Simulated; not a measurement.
TiZn:

```
CELL_PARAMETERS angstrom
3.12375 0.00000 0.00000
0.00000 3.12375 0.00000
0.00000 0.00000 3.12375
ATOMIC_POSITIONS crystal
Zn 0.00000 0.00000 0.00000
Ti 0.50000 0.50000 0.50000
```

The cell comes from a database or a generator and needn't be the stable form of this composition.

| Item | Value |
| --- | --- |
| Program | unnamed code |
| Task | relaxation of cell and atoms |
| Functional | r2SCAN |
| Potentials or basis | all-electron LAPW, scalar-relativistic |
| Basis error allowed | 0.001 eV/atom |
| k mesh | 9 × 9 × 9 |
| Occupations | fermi-dirac, width 0.05 eV |
| Spin | no spin polarisation |
| Hubbard terms | Ti d U = 3 eV |

At the start: volume 15.24 Å³/atom.

**Question.** How do energy, volume and symmetry change on relaxing?

**Answer.** Over 4 steps the energy falls by 6.3 meV/atom and the volume is 15.78 Å³/atom (+3.5 %); space group Pm-3m (No. 221, to 0.05 Å).

Step by step:
```tsv
step	energy change (eV)	largest force (eV/Å)	volume (Å³)
1	0.0000	0.0000	30.48
2	-0.0123	0.0000	31.75
3	-0.0127	0.0000	31.56
4	-0.0127	0.0000	31.56
```

Final structure:
```xyz
2
Lattice="3.1601 0.0000 0.0000 0.0000 3.1601 0.0000 0.0000 0.0000 3.1601" Properties=species:S:1:pos:R:3 pbc="T T T"
Zn    0.0000    0.0000    0.0000
Ti    1.5801    1.5801    1.5801
```

Caveat: U is the effective U less J, on atomic orbitals that reach past the spheres; U without spin polarisation on a metal has little footing; the U is typed as a test and isn't derived for this compound.

The r2SCAN+U cell relaxation behind this (2 atoms in its input) took 39 s of wall time on one thread of Arm Neoverse V2, with a peak memory of 0.4 GiB. The command was `dft run input.yaml --threads 1 --pin off --max-ram 3072MiB --backend cpu --events-out ev --progress --plain --runs-dir out`. The host was shared, so the time is rough. The program was a development build.
